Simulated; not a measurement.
# Stress against strain in WC

```xyz
2
Lattice="2.9005 0.0000 0.0000 -1.4503 2.5119 0.0000 0.0000 0.0000 2.8290" Properties=species:S:1:pos:R:3 pbc="T T T"
W     0.0000    0.0000    0.0000
C     1.4503    0.8373    1.4145
```

Atoms are numbered in the order listed.

The cell comes from COD entry 2102244, which wasn't checked; take it as a given geometry.

Spin–orbit coupling is left out, though it moves levels of the heavy atoms by tenths of an eV or more.

All numbers below come from DFT, PBE, all-electron LAPW, scalar-relativistic.

Sampling and basis: a Γ-centred 13×13×12 k mesh, Fermi–Dirac smearing of 0.05 eV, basis error target 1 meV/atom, no spin polarisation.

The strain is applied along the Cartesian axes of the cell as listed (γ is the engineering shear, twice εxy = εyz = εzx). Fractional coordinates are held (clamped ions).

σ is the change of stress from the unstrained cell, whose pressure is 8.47 GPa (positive in compression); in σ tension is positive, so slopes are stress–strain coefficients at that pressure. In a metal the k mesh adds noise.

Only quantities that a quadratic follows smoothly over the whole series are listed; rougher ones are left out.

| γ | σxy (GPa) | σyz (GPa) |
| --- | --- | --- |
| -0.0300 | -7.98 | -9.91 |
| -0.0100 | -2.50 | -3.24 |
| 0.0000 | 0.00 | 0.00 |
| 0.0100 | 2.43 | 3.17 |
| 0.0200 | 4.87 | 6.25 |
| 0.0300 | 7.33 | 9.24 |

(1) Fit the series and read off the stiffness at zero strain.

(2) One run, at γ = -0.0200, is withheld. Predict its row.

Results:

(1) Least-squares fits y = p0 + p1 x + p2 x² to the rows give σxy (GPa): p1 = 254, p2 = -360; σyz (GPa): p1 = 319, p2 = -370.

(2) The fits give -5.23, -6.53; the run gave -5.16, -6.55.

Time and hardware: 7 timed runs behind this (inputs of 2 atoms) took 65 s to 5.6 min of wall time each (median 3.3 min), on one thread of various Arm Neoverse and Intel Xeon processors. Launch command of the longest: `dft run input.yaml --threads 1 --pin off --max-ram 3072MiB --backend cpu --events-out ev --progress --plain --runs-dir out`. The hosts were shared with other jobs. The program was a development build.
